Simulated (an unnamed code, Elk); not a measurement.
# Where the states of InTe lie

```
In Te
1.0
     0.00000    3.11983    3.11983
     3.11983    0.00000    3.11983
     3.11983    3.11983    0.00000
In Te
1 1
Direct
  0.00000 0.00000 0.00000
  0.50000 0.50000 0.50000
```

The cell is the one relaxed in the Materials Project (mp-2597), not relaxed further here; entries there can be hypothetical.

Spin–orbit coupling is left out, though it moves levels of the heavy atoms by tenths of an eV or more.

Level of theory: DFT, PBE, all-electron APW+lo, Dirac cores, scalar-relativistic bands in Elk 11.2.3 with local patches.

Settings: a Γ-centred 9×9×9 k mesh, Fermi–Dirac smearing of 0.0544 eV, R·Kmax = 8 on the mean sphere radius, lmax = 10, no spin polarisation; the unnamed code's LAPW agrees with Elk's plain run of this crystal in finding no gap (where the two part, Elk's levels and gaps are left out).

Task: Which of the resolved shells contributes most within 0.3 eV of the Fermi level?

Result: Te p, with 29 % of all states there; In s follows with 21 %.

Task: Tabulate the density of states.

Result: States per eV and cell, averaged over 0.6 eV, from -7.3 to 5.9 eV, with energies (bin centres) from the Fermi level; empty bins are left out. The partial columns, the largest 3 alone, are parts inside the muffin-tin spheres by angular momentum, or the part between the spheres (interstitial), summed over atoms of an element.
```csv
E (eV),total,interstitial,Te p,In p
-7.1,0.03,0.01,0.00,0.00
-6.5,0.64,0.29,0.12,0.00
-5.9,1.46,0.64,0.27,0.02
-5.3,0.95,0.41,0.19,0.02
-4.8,0.35,0.15,0.08,0.01
-4.2,0.79,0.39,0.24,0.07
-3.6,1.09,0.53,0.39,0.10
-3.0,1.60,0.75,0.64,0.14
-2.4,1.67,0.73,0.73,0.13
-1.9,1.72,0.69,0.83,0.10
-1.3,0.74,0.29,0.31,0.04
-0.7,0.60,0.23,0.17,0.05
-0.1,1.12,0.41,0.34,0.08
0.5,0.93,0.35,0.24,0.08
1.0,0.16,0.06,0.03,0.02
1.6,0.15,0.08,0.02,0.03
2.2,1.17,0.62,0.10,0.29
2.8,1.66,0.88,0.14,0.44
3.3,1.83,1.04,0.20,0.35
3.9,1.49,0.78,0.23,0.29
4.5,1.77,0.95,0.31,0.28
5.1,1.22,0.61,0.25,0.21
5.7,1.50,0.79,0.26,0.27
```

Wall times with 2 atoms in the input: unnamed code, 13 s, on one thread (processor not recorded). Time covers all that its run computed. The unnamed code was a development build.
